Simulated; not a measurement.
Set up this calculation, as the native input.

```yaml
Task: single point
Functional: PBEsol
Potentials_or_basis: all-electron LAPW, scalar-relativistic
Cutoff: 255 eV (chosen from the basis error)
Basis_error_allowed: 0.001 eV/atom
k_mesh: 9 × 9 × 9
Occupations: fermi-dirac, width 0.05 eV
Spin: no spin polarisation
Hubbard_terms: Cu d U = 6 eV
```

Crystal: CuS.

```
Cu S
1.0
     0.00000    2.43990    2.43990
     2.43990    0.00000    2.43990
     2.43990    2.43990    0.00000
Cu S
1 1
Direct
  0.00000 0.00000 0.00000
  0.50000 0.50000 0.50000
```

Measurements of this composition are mostly on another form, of space group No. 194.

The input as run:

input.yaml

```yaml
crystal:
  lattice:
    - [0.0, 2.439903, 2.439903]
    - [2.439903, 0.0, 2.439903]
    - [2.439903, 2.439903, 0.0]
  atoms:
    - { symbol: Cu, position: [0.0, 0.0, 0.0] }
    - { symbol: S, position: [0.5, 0.5, 0.5] }
kpoints:
  mp_grid: { grid: [9, 9, 9] }
scf:
  occupations: { method: fermi_dirac, width: 0.05 }
hamiltonian:
  xc: pbesol
  pseudopotentials: { kind: all_electron, lapw: { basis_error: 0.001 } }
  hubbard:
    sites: [{ species: Cu, l: d, u_eff: 6 }]
    double_counting: fll
    projectors: ortho-atomic
output:
  forces: true
  stress: true
  eigenvalues: true
  hubbard: {}
```

Potentials or basis: all-electron LAPW, scalar-relativistic.

Run with:

```bash
$ dft run input.yaml --threads 1 --pin off --max-ram 3072MiB --backend cpu --events-out ev --progress --plain --runs-dir out
```

Results of the run:

```yaml
Pressure: -3.1 GPa
Band_gap_on_the_k_mesh: none (metal or under the smearing width)
```

Caveat: U is the effective U less J, on atomic orbitals that reach past the spheres; the run has no spin polarisation; U without spin polarisation on a metal has little footing.

Wall time 9.2 s on 1 thread of Arm Neoverse V2 (shared host), peak memory 0.29 GiB.
